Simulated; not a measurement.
CoO under changes of volume

One of the cells (9.578 Å³/atom); the others are scaled copies at fixed shape and fractional positions:

```
CELL_PARAMETERS angstrom
1.50547 0.86918 2.43993
-1.50547 0.86918 2.43993
0.00000 -1.73837 2.43993
ATOMIC_POSITIONS crystal
Co 0.00000 0.00000 0.00000
O 0.50000 0.50000 0.50000
```

The cell is a database's computed one.

* Program: an electronic-structure code
* Functional: r2SCAN
* Potentials or basis: all-electron LAPW, scalar-relativistic
* Cutoff: 363 eV (chosen from the basis error)
* Basis error allowed: 0.001 eV/atom
* k mesh: 11 × 11 × 11
* Occupations: fermi-dirac, width 0.05 eV
* Spin: collinear spin, ferromagnetic start
* Starting moments: [2.0, 0.0] μB

```csv
volume (Å³/atom),energy over the lowest point (meV/atom),pressure (GPa),gap on the mesh (eV)
9.003,25.19,14.5,0.18
9.195,11.04,9.2,0.29
9.387,2.84,4.5,0.39
9.578,0.00,0.3,0.48
9.770,1.95,-3.5,0.57
9.961,?,?,?
10.153,18.33,-10.0,0.73
```

**Question.** What does the run at 9.961 Å³/atom give?

**Answer.** Energy over the lowest point 8.20 meV/atom; pressure -6.9 GPa; gap on the mesh 0.66 eV.

Worked out: A Birch-Murnaghan fit of order 3 (a polynomial in V^(-2/3)) to the other rows has its minimum at 9.59 Å³/atom with B0 = V·E''(V) = 199 GPa and B' = 4.3 at fixed shape and positions, which overstates the stiffness. It gives 8.18 meV/atom at 9.961 Å³/atom, against the run's 8.20, and -dE/dV = -6.9 GPa, against -6.9. A parabola through the other rows of the gap, of slope 4.14 eV per unit of ln V there, gives 0.65 eV, against the run's 0.66.

Energies are extrapolated to zero smearing.

Caveats: an odd mesh through Γ misses points on the zone boundary, where band edges often lie; a cell with one magnetic atom can't hold antiferromagnetic order, which such compounds often take.

Time and hardware: 7 timed runs behind this (r2SCAN single point; inputs of 2 atoms) needed 60 to 79 s of wall time each (median 70 s), on 2 threads of AMD EPYC 7R43 (Zen 3). Launch command: `dft run input.yaml --threads 2 --pin off --max-ram 6144MiB --backend cpu --events-out ev --progress --plain --runs-dir out`. The hosts were shared, and the program was a development build.
